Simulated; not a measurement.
**SiC: changes ranked by their effect on the gap on the k mesh**

```xyz
2
Lattice="0.0000 2.1740 2.1740 2.1740 0.0000 2.1740 2.1740 2.1740 0.0000" Properties=species:S:1:pos:R:3 pbc="T T T"
Si    0.0000    0.0000    0.0000
C     3.2610    3.2610    3.2610
```

Atoms are numbered in the order listed.

The cell is COD entry 1010995, as deposited and not checked against the literature; nothing was relaxed. It is an old determination, and later ones may differ.

Level of theory: DFT, PBE, all-electron LAPW, scalar-relativistic.

Settings: a Γ-centred 16×16×16 k mesh, Fermi–Dirac smearing of 0.05 eV, basis error target 0.25 meV/atom, no spin polarisation.

Semilocal functionals give too small gaps.

In this reference run the gap on the k mesh is 1.35 eV. Each change below is made alone, on the same k mesh, with fractional coordinates held unless an atom is moved; x, y and z are the Cartesian axes.

**Question.** One change shifts the gap on the k mesh by -0.05 eV. Which?
A. no relativity
B. atom 1 (Si) moved by (0.0566, 0.0566, 0.0000) Å
C. functional r2scan
D. volume scaled by 0.95
E. x and y strained by -2 %, z held
F. functional pbesol

**Answer.** D. The others give: functional pbesol, -0.11 eV; atom 1 (Si) moved by (0.0566, 0.0566, 0.0000) Å, -0.38 eV; no relativity, 0.00 eV; functional r2scan, +0.37 eV; x and y strained by -2 %, z held, -0.15 eV.

Timing: 7 timed runs behind this (inputs of 2 atoms) took 11 s to 4.6 min of wall time each (median 37 s), on one thread of Arm Neoverse V1 (where recorded). Launch command of the longest: `dft run input.yaml --threads 1 --pin off --max-ram 2048MiB --backend cpu --events-out ev --progress --plain --runs-dir out`. Some hosts were shared, and the program was a development build.
